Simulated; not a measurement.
**TaAs2 under pressure: fit and missing row**

TaAs2, C2/m, a = 9.436 Å, b = 3.419 Å, c = 7.840 Å, β = 119.7°. The structure is a Materials Project entry; whether it is the stable form wasn't checked. The program: PBE, PAW, 420 eV, Γ-centred 12×12×6 mesh on 6 atoms, Gaussian smearing 0.10 eV; no spin polarisation. Cell and atoms are relaxed at each pressure, and no other structure is tried.

```tsv
V (Å³/atom)	P (GPa)
?	10.02
17.678	4.94
18.034	2.02
18.306	0.00
18.594	-1.99
```

Task: Take V0 = 18.306 Å³/atom, fit the third-order Birch–Murnaghan form to the other rows, and predict the missing volume.

Result: With the Eulerian strain f = ½[(V0/V)^(2/3) − 1] and y = P/[3f(1 + 2f)^(5/2)], the form is the line y = B0 + 1.5 B0 (B0′ − 4) f. Rows (f, y): 0.01177, 132.0; 0.00501, 131.1; -0.00518, 131.4. Means f = 0.003867, y = 131.50; Σ(Δf)² = 0.0001456, ΣΔfΔy = 0.004399; the slope is their ratio. y = 131.4 + 30.21 f GPa, so B0 = 131.4 GPa and B0′ = 4 + 2 × (30.21)/(3 × 131.4) = 4.15. P = 10.02 GPa is met at f = 0.02264 (y = 132.08), so V = V0 (1 + 2f)^(−3/2) = 17.130 Å³/atom. The run gave 17.136 Å³/atom, so the fit is 0.006 Å³/atom too low, a small miss on the scale of the series. The form still works here, 73 % of the fitted range beyond its end.

Spin–orbit coupling is left out, which can shift energies with elements as heavy as these.

Run times: 5 of the runs behind this (inputs of 6 atoms) took 2 to 4.2 min of wall time each (median 3.5 min), on one thread of AMD EPYC 9R45 (Zen 5) or Intel Xeon Platinum 8375C (Ice Lake). Of these: PBE cell relaxation, 2 min. The hosts were shared, so the times are rough. The program was a development build.
